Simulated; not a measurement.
An input (plane waves, PAW) for GdPt₂Si₂ that has something wrong with it:

```yaml
crystal:
  lattice:
    - [4.2192531146, 0.0, 0.0]
    - [0.0, 4.2192531146, 0.0]
    - [0.0, 0.0, 9.8893267687]
  atoms:
    - { symbol: Gd, position: [0.0, 0.5, 0.746189369], spin: 7.0 }
    - { symbol: Gd, position: [0.5, 0.0, 0.253810631], spin: 7.0 }
    - { symbol: Si, position: [0.0, 0.0, 0.5] }
    - { symbol: Si, position: [0.5, 0.5, 0.5] }
    - { symbol: Si, position: [0.0, 0.5, 0.1335781697] }
    - { symbol: Si, position: [0.5, 0.0, 0.8664218303] }
    - { symbol: Pt, position: [0.0, 0.0, 0.0] }
    - { symbol: Pt, position: [0.5, 0.5, 0.0] }
    - { symbol: Pt, position: [0.0, 0.5, 0.3771033971] }
    - { symbol: Pt, position: [0.5, 0.0, 0.6228966029] }
basis:
  ecutwfc: 420
  ecutrho_ratio: 4
kpoints:
  mp_grid: { grid: [6, 6, 4] }
hamiltonian:
  xc: pbe
scf:
  occupations: { method: gaussian, width: 0.05 }
  conv_thr: 0.3
  max_iter: 80
output:
  forces: true
  stress: true
magnetization:
  spin_polarized: true
```

Launched as:
```sh
dft run input.yaml --threads 4 --pin off --max-ram 8192MiB --backend cpu --events-out ev --progress --plain --runs-dir out
```

What is wrong with it?

A keyword of another program. Against the sound input: scf.conv_thr: 0.3 (the cap on iterations is only a precaution).

What the program printed:

```
Error: YAML parse error: error: line 26 column 3: unknown field `conv_thr`, expected one of max_iter, algorithm, n_extra_bands, self_checks, convergence, lower_state_search, omitted_lower_state_checks, lower_solution_reach, mixing, occupations, eigensolver, initial_density, exx
  --> <input>:26:3
   |
```

The input was refused before any iteration. Cost: 0.02 s on 4 threads of Arm Neoverse V2, on a shared host, peak memory 0.022 GiB. The run before the change (PBE, 420 eV, 6×6×4 mesh) gave:

| run | P (GPa) | gap on the mesh (eV) | cell moment (μB) | largest force component (eV/Å) |
| --- | --- | --- | --- | --- |
| sound | 0.0 | metal | 14.35 | 0.001 |

The two runs also differ in their start: the sound one had the moments 7.68, 7.68, 0.00, 0.00, 0.00, 0.00, 0.00, 0.00, 0.00, 0.00 μB typed, and went on from the state of an earlier run.

The chain of runs began from a cell as deposited in COD, expanded in volume.

Of that run: Without a U the 4f levels of Gd lie too near the Fermi level, so their share of the states there, and what hangs on it, is overstated. The run wasn't fully tested for a lower electronic state.
